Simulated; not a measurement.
Runs of the program on LuSb. The structure is cubic, space group Fm-3m (No. 225). Conventional cell: a = 6.079 Å, b = 6.079 Å, c = 6.079 Å, α = 90.00°, β = 90.00°, γ = 90.00°. Lu (site symmetry m-3m) has 6 Sb at 3.04 Å as nearest neighbours. Sb (site symmetry m-3m) is surrounded by 6 Lu at 3.04 Å. The cell is a database's computed one.

```csv
task,level,cell,k mesh,cutoff (eV),pressure (GPa)
elastic constants,LDA,as given,6 × 6 × 6,239,-4.6
band structure,LDA,as given,8 × 8 × 8,221,-4.6
relaxation of cell and atoms,RPBE+D3(BJ),relaxed,8 × 8 × 8,-,0.0
band structure,PBEsol,as given,8 × 8 × 8,221,-2.5
band structure,r2SCAN,as given,8 × 8 × 8,221,(a)
```

Alike in all rows: potentials or basis all-electron LAPW, scalar-relativistic; no spin polarisation; smearing fermi-dirac 0.05 eV; basis error allowed 0.001 eV/atom.

Problem. Fill in the values left out.

Solution. (a) -0.1.

Caveats: the k mesh is thin for a metal, which can move the energy by tens of meV per atom (some runs); a metal's response needs a denser mesh (some runs); the cell is more than 3 GPa from zero pressure, which shifts response properties (some runs); elastic constants of metals need much finer meshes, so these are rough (some runs).

Runs at the PBE level aren't shown here.

Wall times with 2 atoms in the input: LDA band structure, 20 s; PBEsol band structure, 21 s; r2SCAN band structure, 26 s; RPBE+D3(BJ) cell relaxation, 46 s; LDA elastic-constant run, 66 s. They ran on one thread of Arm Neoverse V1 or Arm Neoverse V2. The times give a sense of scale, and aren't a controlled comparison. The hosts were shared with other jobs. The program was a development build.
